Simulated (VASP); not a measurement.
## Results of a VASP single-point calculation on AgI (strained database structure)

POSCAR

```
Ag I
 1.0000000000000000
     0.0000000000000000    3.2346722512000001    3.2346722512000001
     3.2346722512000001    0.0000000000000000    3.2346722512000001
     3.2346722512000001    3.2346722512000001    0.0000000000000000
 Ag  I
   1   1
Cartesian
  0.0000000000000000  0.0000000000000000  0.0000000000000000
  3.2346722511999997  3.2346722511999997  3.2346722511999997
```

```json
{"gap between bands v and c": "1.49 eV", "least direct gap": "2.44 eV"}
```

Band v is the last that the valence electrons fill when counted band by band, and c is the next. Levels in eV from the top of v:

```csv
point,v−1,v,c,c+1
Γ,-0.95,-0.95,1.49,8.69
X,-1.76,-1.76,1.55,6.28
K,-1.88,-0.93,2.72,6.54
L,0.00,0.00,4.25,5.73
W,-2.02,-1.37,3.34,6.65
```

Task: Which of these levels of theory gave these results?
A. HSE06
B. PBE with spin–orbit coupling
C. PBE0
D. PBEsol
E. LDA
F. PBE
G. r²SCAN

Result: G.

The INCAR was:

```
IBRION = -1
NSW = 0
EDIFF = 1E-7
PREC = Accurate
LWAVE = .FALSE.
NELM = 120
LASPH = .TRUE.
ENCUT = 520
METAGGA = R2SCAN
NBANDS = 16
LCHARG = .FALSE.
ISMEAR = 0
SIGMA = 0.01
ALGO = Normal
LREAL = .FALSE.
ISIF = 2
```

Timing: the r2SCAN single point behind this (2 atoms in its input) needed 2.1 min of wall time on one MPI rank of Intel Xeon Platinum 8488C. Command: `mpirun -np 1 vasp_std`. The host was shared with other jobs.
